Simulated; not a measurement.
Input file:

```yaml
crystal:
  lattice:
    - [3.954, 0.0, 0.0]
    - [0.0, 3.954, 0.0]
    - [0.0, 0.0, 3.954]
  atoms:
    - { symbol: Sc, position: [0.0, 0.0, 0.0] }
    - { symbol: Pt, position: [0.0, 0.5, 0.5] }
    - { symbol: Pt, position: [0.5, 0.0, 0.5] }
    - { symbol: Pt, position: [0.5, 0.5, 0.0] }
basis:
  ecutwfc: 500
kpoints:
  mp_grid: { grid: [10, 10, 10] }
hamiltonian:
  xc: r2scan
scf:
  occupations: { method: gaussian, width: 0.1 }
output:
  forces: true
  stress: true
  eigenvalues: true
  populations: true
```

Launched with
```bash
dft run input.yaml --threads 1 --pin off --max-ram 2560MiB --backend cpu --events-out ev --progress --plain --runs-dir out
```

Method: DFT r2SCAN, scalar-relativistic, plane waves, PAW.

From the run's log, abridged:

```
Pseudopotentials: kind: paw
Pseudopotential: Sc, paw, valence charge 11, recommended cutoff 500 eV (meta_gga)
Pseudopotential: Pt, paw, valence charge 18, recommended cutoff 500 eV (meta_gga)
Functional definition: r2SCAN
Crystal: 4 atoms, lattice volume = 61.817 Å³
Basis set: ecut = 500 eV, 1551 PW (Γ), exchange–correlation on 120×120×120 points (64 copies of the dense FFT grid, shifted against one another)
Bands: 39, of which v1, the nominal top of the filled ones, is band 33 counted from 1 (32 counted from 0)
Symmetry: 48 space group operations
Space group: Pm-3m (ITA 221), of the structure as read, at distance tolerance 4.0e-5 Å
k-points: 56 of 1000
Initial density: superposition of atomic densities (neutral atoms: chi_scale 0, normalization atom), corrected by the library's trained network
Initial wavefunctions: pseudopotential atomic-orbital guess
Functional: x = r2scan, c = r2scan; τ floored in thin density (d = 2e-4 eV/Å³)
SCF iter   1: F=—  HF=-39755.439753 eV  |F-HF|=—  |Δ(HF+E_count)|=         —  Δρ=1.99e-2  dr2=3.71e-1  dr2_τ=6.78e-2  ethr=1.77e-3  ⟨swp⟩=5.3  Hψ=7348  notcnv=0
SCF iter   2: F=—  HF=-39755.446885 eV  |F-HF|=—  |Δ(HF+E_count)|=   7.13e-3  Δρ=5.17e-3  dr2=2.02e-2  dr2_τ=8.93e-3  ethr=5.70e-4  ⟨swp⟩=2.1  Hψ=3093  notcnv=0  defer=72
SCF iter   3: F=—  HF=-39755.449307 eV  |F-HF|=—  |Δ(HF+E_count)|=   2.42e-3  Δρ=2.45e-3  dr2=2.54e-3  dr2_τ=1.87e-4  ethr=3.10e-5  ⟨swp⟩=2.0  Hψ=2474  notcnv=0  defer=72
SCF iter   4: F=—  HF=-39755.450443 eV  |F-HF|=—  |Δ(HF+E_count)|=   1.14e-3  Δρ=5.12e-4  dr2=1.14e-4  dr2_τ=1.38e-5  ethr=3.91e-6  ⟨swp⟩=2.3  Hψ=3337  notcnv=0  defer=72
SCF iter   5: F=—  HF=-39755.450517 eV  |F-HF|=—  |Δ(HF+E_count)|=   7.41e-5  Δρ=1.98e-4  dr2=3.44e-5  dr2_τ=3.24e-6  ethr=1.75e-7  ⟨swp⟩=2.5  Hψ=3708  notcnv=0  defer=72
SCF iter   6: F=—  HF=-39755.450528 eV  |F-HF|=—  |Δ(HF+E_count)|=   1.05e-5  Δρ=3.72e-5  dr2=5.13e-7  dr2_τ=8.55e-8  ethr=5.29e-8  ⟨swp⟩=2.0  Hψ=2975  notcnv=0  defer=72
SCF iter   7: F=—  HF=-39755.450528 eV  |F-HF|=—  |Δ(HF+E_count)|=   2.89e-7  Δρ=1.22e-5  dr2=1.22e-7  dr2_τ=5.63e-9  ethr=1.54e-10  ⟨swp⟩=8.7  Hψ=8831  notcnv=0
SCF iter   8: F=-39755.450528 eV  HF=-39755.450528 eV  |F-HF|=2.88e-9  |Δ(HF+E_count)|=   6.52e-8  Δρ=3.05e-6  dr2=5.93e-9  dr2_τ=2.95e-10  ethr=1.54e-10  ⟨swp⟩=4.1  Hψ=6730  notcnv=0
SCF 1 converged in 8 iterations: F = -39755.450528 eV  dr2 = 5.93e-9
SCF converged after 8 iterations
Free energy (F): -39755.450528 eV
Harris-Foulkes:  -39755.450528 eV  (|F-HF|=2.88e-9)
Internal energy: -39755.438794 eV  (E = F + TS)
E sigma→0 (E₀):  -39755.444661 eV
Entropy (-TS):   -0.011734 eV (-2.934 meV/atom)
Fermi energy:    20.716615 eV
--- Per-component energies (eV) ---
  E_band       = -623.009709
  E_kinetic    = 2182.279256
  E_local      = -5397.261549  (includes V_loc(G=0)·N_el)
  E_nonlocal   = 682.723675
  E_hartree    = 2006.047124
  E_xc         = -856.208307
  E_vxc        = -1163.271115  (∫ρ·V_xc dr)
  E_paw        = -29403.038264  (= ΣΔE_a)
  E_vpaw       = -1014.611051  (= ΣTr[D̂ρ^β])
  E_aug_tail   = 0.000468  (compensation charges beyond the density's cutoff)
  E_vtau       = 75.037358  (kinetic-family band-sum trace: ∫τ·v_τ [+ j·A + Jᵃ·Aᵃ] dr)
  E_ewald      = -8969.048222
  E_core_change = -0.932975  (= ΣΔE_core)
  E_smearing   = -0.011734  (= −TS)
--- Forces (eV/Å), atoms counted from 1 ---
  atom   1  Sc     0.00000000     0.00000000     0.00000000
  atom   2  Pt     0.00000000     0.00000000     0.00000000
  atom   3  Pt     0.00000000     0.00000000     0.00000000
  atom   4  Pt     0.00000000     0.00000000     0.00000000
--- Stress (GPa, compression-positive) ---
        4.028858       0.000000       0.000000
        0.000000       4.028858       0.000000
        0.000000       0.000000       4.028858
  P = ⅓ Tr σ = 4.0289 GPa (40.289 kbar)
--- Band table (eV; the first three rows and the last of 56) ---
  k-point 0: bands = ["-79.7118", "-79.6778", "-79.6778", "-33.4841", "-33.4841", "-33.4841", "-33.2797", "-33.2797", "-33.2797", "-33.1668", "-33.1668", "-33.1668", "-30.4374", "-8.1028", "-8.1028", "-8.1028", "11.2568", "14.1084", "14.3718", "14.3718", "14.6557", "14.6557", "14.6557", "17.8022", "17.8022", "17.8022", "19.5551", "19.5551", "20.6944", "21.2637", "21.2637", "21.2637", "23.2899", "23.2899", "23.2899", "24.2987", "24.2987", "25.3883", "25.3883"]
  k-point 1: bands = ["-79.7111", "-79.6785", "-79.6777", "-33.4797", "-33.4797", "-33.4771", "-33.2809", "-33.2809", "-33.2800", "-33.1754", "-33.1701", "-33.1701", "-30.4362", "-8.1088", "-8.1038", "-8.1038", "11.3928", "14.1918", "14.4225", "14.4844", "14.7024", "14.7384", "14.7384", "17.7259", "17.8347", "17.8347", "19.4447", "19.5645", "20.5765", "20.7534", "20.7534", "21.2641", "22.4681", "23.4918", "23.4918", "24.2406", "24.4564", "25.3774", "25.6041"]
  k-point 2: bands = ["-79.7089", "-79.6806", "-79.6777", "-33.4674", "-33.4674", "-33.4567", "-33.2848", "-33.2848", "-33.2809", "-33.2001", "-33.1787", "-33.1787", "-30.4328", "-8.1242", "-8.1063", "-8.1063", "11.7885", "14.4238", "14.5581", "14.8100", "14.8361", "14.9838", "14.9838", "17.5159", "17.9090", "17.9090", "19.1314", "19.5752", "19.8172", "19.8172", "20.2402", "20.9830", "21.2650", "23.4416", "23.4416", "24.0829", "24.4013", "25.3501", "26.4094"]
  k-point 55: bands = ["-79.6890", "-79.6890", "-79.6890", "-33.5917", "-33.4438", "-33.4438", "-33.4438", "-33.1921", "-33.1921", "-33.1693", "-33.1693", "-33.1693", "-30.4326", "-8.1278", "-8.1278", "-8.1278", "13.9096", "13.9096", "13.9096", "14.5822", "16.8033", "16.8033", "16.8033", "17.7349", "17.7349", "17.7349", "18.4130", "18.4130", "20.5153", "20.7775", "20.7775", "20.7775", "21.1580", "21.1580", "21.1580", "23.5545", "23.5545", "23.5545", "24.9081"]
--- Löwdin populations: 4 sites ---
  site symbol q [e]
     0     Sc     10.7635
     1     Pt     17.9085
     2     Pt     17.9085
     3     Pt     17.9085
  spilling = 0.007861 (of n_electrons = 65.000000)
```

Self-consistency was reached.

The run took 23 s on 1 thread of Arm Neoverse V1, with other jobs on the host, peak memory 0.51 GiB.

Spin–orbit coupling is left out, which can shift energies with elements as heavy as these.